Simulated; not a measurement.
InBi under changes of volume

One of the cells (29.752 Å³/atom); the others are scaled copies at fixed shape and fractional positions:

```
CELL_PARAMETERS angstrom
4.95890 0.00000 0.00000
0.00000 4.95890 0.00000
0.00000 0.00000 4.83960
ATOMIC_POSITIONS crystal
Bi 0.50000 0.00000 0.60820
Bi 0.00000 0.50000 0.39180
In 0.50000 0.50000 0.00000
In 0.00000 0.00000 0.00000
```

* Program: an electronic-structure code
* Functional: PBE
* Potentials or basis: NC
* Cutoff: 952 eV (not typed: the program's choice for these potentials)
* k mesh: 6 × 6 × 6
* Occupations: fermi-dirac, width 0.05 eV
* Spin: no spin polarisation

```csv
volume (Å³/atom),energy over the lowest point (meV/atom),pressure (GPa),largest force (eV/Å)
27.967,?,?,?
28.562,30.59,4.3,0.271
29.157,16.90,3.1,0.199
29.752,7.54,2.0,0.132
30.347,2.04,1.0,0.071
30.942,0.00,0.1,0.015
31.537,1.04,-0.7,0.036
```

What does the run at 27.967 Å³/atom give?

Energy over the lowest point 49.14 meV/atom; pressure 5.7 GPa; largest force 0.351 eV/Å.

Worked out: A Birch-Murnaghan fit of order 3 (a polynomial in V^(-2/3)) to the other rows has its minimum at 31.03 Å³/atom with B0 = V·E''(V) = 43 GPa and B' = 4.9 at fixed shape and positions, which overstates the stiffness. It gives 49.13 meV/atom at 27.967 Å³/atom, against the run's 49.14, and -dE/dV = 5.7 GPa, against 5.7.

Energies are extrapolated to zero smearing.

Run times: 7 timed runs behind this (PBE single point; inputs of 4 atoms) needed 23 to 31 s of wall time each (median 26 s), on 2 threads of Arm Neoverse V2. Launch command: `dft run input.yaml --threads 2 --pin off --max-ram 5120MiB --backend cpu --events-out ev --progress --plain --runs-dir out`. The hosts were shared, and the program was a development build.
